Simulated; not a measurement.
Bands of TeRh

```
Te Rh
1.0
     3.99000    0.00000    0.00000
    -1.99500    3.45544    0.00000
     0.00000    0.00000    5.66000
Te Rh
2 2
Direct
  0.33333 0.66667 0.25000
  0.66667 0.33333 0.75000
  0.00000 0.00000 0.00000
  0.00000 0.00000 0.50000
```

Atoms are numbered in the order listed.

The geometry is COD entry 9008916, unchecked; take it as a test cell.

Spin–orbit coupling is left out, though it moves levels of the heavy atoms by tenths of an eV or more.

Level of theory: DFT, PBE, all-electron LAPW, scalar-relativistic.

The runs use a Γ-centred 10×10×6 k mesh, Fermi–Dirac smearing of 0.05 eV, basis error target 1 meV/atom, no spin polarisation.

Points in fractions of the reciprocal vectors of this cell: Γ (0, 0, 0), M (0.5, 0, 0), K (0.333, 0.333, 0), A (0, 0, 0.5), L (0.5, 0, 0.5), H (0.333, 0.333, 0.5). The path joins them by straight lines in the order Γ–M–K–Γ–A–L–H–A–L; legs that retrace an earlier one aren't tabulated. Energies are in eV from the Fermi level.

Q: List the levels at L between -8 and 6 eV.

A: -6.70 (×2), -4.60 (×2), -4.03 (×2), -2.58 (×2), -1.99 (×2), -1.84 (×2), 0.28 (×2), 1.52 (×2), 3.68 (×2).

Q: List the levels at H between -8 and 6 eV.

A: -6.15 (×2), -5.35 (×2), -4.36 (×2), -2.37 (×2), -2.36 (×2), -1.35 (×2), -1.09 (×2), 2.96 (×2), 5.56 (×2).

Q: List the levels at K between -8 and 6 eV.

A: -6.75, -5.90 (×2), -4.54 (×2), -3.33, -3.16, -2.16 (×2), -1.46 (×2), -1.45, -0.35 (×2), 0.50 (×2), 3.71.

Q: What is the band gap?

A: none: bands cross the Fermi level, a metal.

Run time: the run behind this (4 atoms in its input) took 2 min on one thread of Arm Neoverse V2, with a peak memory of 0.76 GiB. Launch command: `dft run input.yaml --threads 1 --pin off --max-ram 4096MiB --backend cpu --events-out ev --progress --plain --runs-dir out`. The host was shared with other jobs. The program was a development build.
